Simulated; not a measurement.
# Hf2CN (R-3m): zero-pressure volume and bulk modulus with PBE + D3(BJ)-ATM

One table from this session's results is given with a row withheld; the runs are named, their logs left out.

Computed with an electronic-structure code (DFT PBE + D3(BJ)-ATM, scalar-relativistic, plane waves, PAW, unless a step's input says otherwise).

1 further run of the same task is left out (it didn't finish). Runs told in other sessions of the task aren't counted.

**Starting point**

Symmetry: R-3m, No. 166, trigonal system. The conventional cell has a = 3.234 Å, b = 3.234 Å, c = 15.865 Å, α = 90.00°, β = 90.00°, γ = 120.00°. Around C (site symmetry -3m) lie 6 Hf at 2.28 Å. Around Hf (site symmetry 3m) lie 3 C at 2.28 Å and 3 N at 2.30 Å. N (site symmetry -3m) has 6 Hf at 2.30 Å in its first shell of neighbours.

Structure file:

```
C Hf N
1.0
     1.61682    0.93347    5.28830
    -1.61682    0.93347    5.28830
     0.00000   -1.86694    5.28830
C Hf N
1 2 1
Cartesian
  0.0000 0.0000 0.0000
  0.0000 0.0000 11.8769
  0.0000 0.0000 3.9880
  0.0000 0.0000 7.9325
```

At PBE, an earlier run found 4.73 GPa for this cell of 11.972 Å³/atom (8×8×8 mesh), no gap. The cell is compressed at this level.

Set-up of the first run:

The input, input.yaml:

```yaml
crystal:
  lattice:
    - [1.6168180621, 0.9334703434, 5.2883049738]
    - [-1.6168180621, 0.9334703434, 5.2883049738]
    - [0.0, -1.8669406868, 5.2883049738]
  atoms:
    - { symbol: C, position: [0.0, 0.0, 0.0] }
    - { symbol: Hf, position: [0.7486296203, 0.7486296203, 0.7486296203] }
    - { symbol: Hf, position: [0.2513703797, 0.2513703797, 0.2513703797] }
    - { symbol: "N", position: [0.5, 0.5, 0.5] }
basis:
  ecutwfc: 420
  ecutrho_ratio: 4
kpoints:
  mp_grid: { grid: [8, 8, 8] }
hamiltonian:
  xc: pbe
  dispersion: d3bjatm
scf:
  occupations: { method: gaussian, width: 0.05 }
output:
  forces: true
  stress: true
  eigenvalues: true
relax:
  f_tol: 0.02
  max_steps: 40
  cell: { stress_tol: 0.2, fix: [volume] }
```

The run is started by

```sh
dft run input.yaml --threads 4 --pin off --max-ram 8192MiB --backend cpu --events-out ev --progress --plain --runs-dir out
```

Among the steps run: At the given cell; Stepping to 12.020 Å³/atom; Stepping to 11.989 Å³/atom; Volume × 0.98 of the new zero; Volume × 1.02 of the new zero; Volume × 0.96 of the new zero; Volume × 1.04 of the new zero.

One of the session's tables, all rows but one given; the rest of the session is left out.

It belongs to the step «Energy and pressure against volume». 

```
volume (Å³/atom)  energy (meV/atom)  pressure (GPa)
          11.510              16.58           11.46
          11.749                  ?               ?
          11.989               0.00            0.01
          12.229               3.73           -4.90
          12.469              14.45           -9.32
```

Estimate the missing values for volume (Å³/atom) = 11.749.

Worked estimate for «energy (meV/atom)». A straight line through the neighbours (11.510, 16.58) and (11.989, 0.00) gives 16.58 + (0.00 − 16.58) × (11.749 − 11.510) / (11.989 − 11.510) = 8.31; a parabola fitted to 3 rows on both sides gives 4.31.

**Answer.** energy (meV/atom): 4.01; pressure (GPa): 5.43. In «energy (meV/atom)» the line misses by +4.30 and the parabola by +0.30.

Cost: 8 of the runs behind this (inputs of 4 atoms) took 4.5 to 14 s of wall time each (median 9.7 s), on 4 threads of Arm Neoverse V1. Of these: PBE fixed-volume relaxation, 7.9 s. The hosts were shared with other jobs. The program was a development build.
